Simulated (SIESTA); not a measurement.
Runs of SIESTA 5.4.2 on In. The structure is cubic, space group Im-3m (No. 229). The conventional cell has a = 3.765 Å, b = 3.765 Å, c = 3.765 Å, α = 90.00°, β = 90.00°, γ = 90.00°. In (site symmetry m-3m) is surrounded by 8 In at 3.26 Å. This isn't the form of In at room conditions, which is tetragonal.

| level | potentials or basis | gap on the mesh (eV) | pressure (GPa) | relaxed volume (Å³/atom) |
| --- | --- | --- | --- | --- |
| PBE | PseudoDojo 0.4 standard (PBE files), DZP (energy shift 0.003 Ry; two zetas on semicore shells) | none | 0.2 | 27.84 |
| PW91 | PseudoDojo 0.4 standard (PBE files), DZP (energy shift 0.003 Ry; two zetas on semicore shells) | none | 0.2 | 27.83 |
| AM05 | PseudoDojo 0.4 standard (PBEsol files), DZP (energy shift 0.003 Ry; two zetas on semicore shells) | none | -0.1 | (b) |
| LDA | PseudoDojo 0.4 standard (LDA files), DZP (energy shift 0.003 Ry; two zetas on semicore shells) | none | -0.1 | (a) |
| BLYP | PseudoDojo 0.4 standard (PBE files), DZP (energy shift 0.003 Ry; two zetas on semicore shells) | none | 0.0 | 31.94 |

Alike in all rows: task relaxation of cell and atoms; no spin polarisation; cell relaxed; k mesh 7 × 7 × 7; smearing fermi-dirac 0.05 eV; grid cutoff 500 Ry; energy shift 0.003 Ry.

Question: Fill in the values left out.

Answer: (a) 24.77; (b) 25.82.

Caveats: the basis of atomic orbitals isn't converged, which shifts pressures, moduli and gaps; the potentials were made for another functional, which shifts forces and pressure (some runs); the volume moved by over 15 % (some runs).

A k mesh can miss the band edges, and the runs leave out spin-orbit coupling on In.

A gap of «none» marks a metal or a gap under the smearing width.

Wall time of the runs: PW91 cell relaxation, 2.2 min; PBE cell relaxation, 2.2 min; AM05 cell relaxation, 2.3 min; LDA cell relaxation, 2.5 min; BLYP cell relaxation, 2.7 min. They ran on one thread of Intel Xeon Platinum 8175M (Skylake/Cascade Lake). Each time covers all that its run computed. The hosts were shared with other jobs, which can slow a run.
